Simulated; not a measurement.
A calculation with the program of TaRu (ASE script, Cartesian positions):

Contents of run.py:

```python
import json

import numpy as np

import dft as az

calculation = (
    az.Crystal.from_extxyz("TaRu.xyz")
    .calculation()
    .kpoints(7, 7, 6)
    .functional("pbe")
    .pseudopotentials(kind="nc", source="spms")
    .hubbard(projectors="atomic")
    .hubbard("Ru", "d", u_eff=5.3)
    .hubbard("Ta", "d", u_eff=1.0)
    .occupations(method="methfessel_paxton", width=0.15)
    .density()
    .potential()
    .output_files(volumetric_format="npy")
    .electron_localization_function()
    .forces()
    .stress()
    .band_table(publish=True)
)
outcome = calculation.run(threads=2, events_out="events.jsonl")

report = outcome.report
for line in open("events.jsonl"):
    event = json.loads(line)
    if event["event"] == "scf_iter":
        d = event["data"]
        print(f"SCF {d['iter']:3d}  HF = {d['harris_foulkes_ev']:.6f} eV  dr2 = {d['dr2_ev']:.2e} eV")
    elif event["event"] in ("relax_step", "md_step"):
        d = event["data"]
        print(f"{event['event']} {d['step']:3d}  E = {d['lagrangian_ev']:.6f} eV")
np.set_printoptions(precision=5, suppress=True, linewidth=110)
print("converged:", report["converged"], "after", report["n_iterations"], "iterations")
print(f"free energy {report['free_energy_ev']:.6f} eV, Fermi level {report['fermi_energy_ev']:.4f} eV")
for key in ("band_edges_ev", "magnetization_mub", "site_moments_mub", "site_moments_nc_mub", "forces_ev_ang",
                "stress_gpa"):
    if report.get(key) is not None:
        print(key, np.array(report[key]), sep="\n")
```

Contents of TaRu.xyz:

```xyz
2
Lattice="3.0530000000 0.0000000000 0.0000000000 0.0000000000 3.0530000000 0.0000000000 0.0000000000 0.0000000000 3.3890000000" Properties=species:S:1:pos:R:3 pbc="T T T"
Ta     1.5369626310      1.5169166330      1.6988650320
Ru     0.0046924610      0.0541602200      0.0147557060
```

Potentials or basis: SPMS NC.

Run with:

```console
$ python run.py
```

The cell isn't the ideal one: atoms moved at random, drawn with an rms of 0.05 Å.

Task: Write the same calculation in another form: native input, structure typed inline.

Result: As run:

The input input.yaml:

```yaml
crystal:
  lattice:
    - [3.053, 0.0, 0.0]
    - [0.0, 3.053, 0.0]
    - [0.0, 0.0, 3.389]
  atoms:
    - { symbol: Ta, position: [0.503427, 0.496861, 0.501288] }
    - { symbol: Ru, position: [0.001537, 0.01774, 0.004354] }
hamiltonian:
  xc: pbe
  pseudopotentials: { kind: nc, source: spms }
  hubbard:
    sites:
      - { species: Ru, l: d, u_eff: 5.3 }
      - { species: Ta, l: d, u_eff: 1.0 }
    projectors: atomic
kpoints:
  mp_grid: { grid: [7, 7, 6] }
scf:
  occupations: { method: methfessel_paxton, width: 0.15 }
output:
  forces: true
  stress: true
  eigenvalues: true
  write_density: true
  write_potential: true
  elf: true
  volumetric_format: npy
```

Potentials or basis: SPMS NC.

Command:

```bash
$ dft run input.yaml --threads 2 --pin off --max-ram 5120MiB --backend cpu --events-out ev --progress --plain --runs-dir out
```

Both were run:

|  | ASE script, Cartesian positions | native input, structure typed inline |
| --- | --- | --- |
| Pressure | -3.3 GPa | -3.3 GPa |
| Largest force | 0.330 eV/Å | 0.330 eV/Å |
| Band gap on the k mesh | none (metal or under the smearing width) | none (metal or under the smearing width) |

Keys that steer only the numerical path or the files written may differ.

Caveat: U without spin polarisation on a metal has little footing; the U is typed as a test and isn't derived for this compound.

Cost: of two timed runs behind this (inputs of 2 atoms), the shorter took 14 s of wall time and the longer 15 s, on 2 threads of Arm Neoverse V1. The hosts were shared, so the times are rough. The program was a development build.
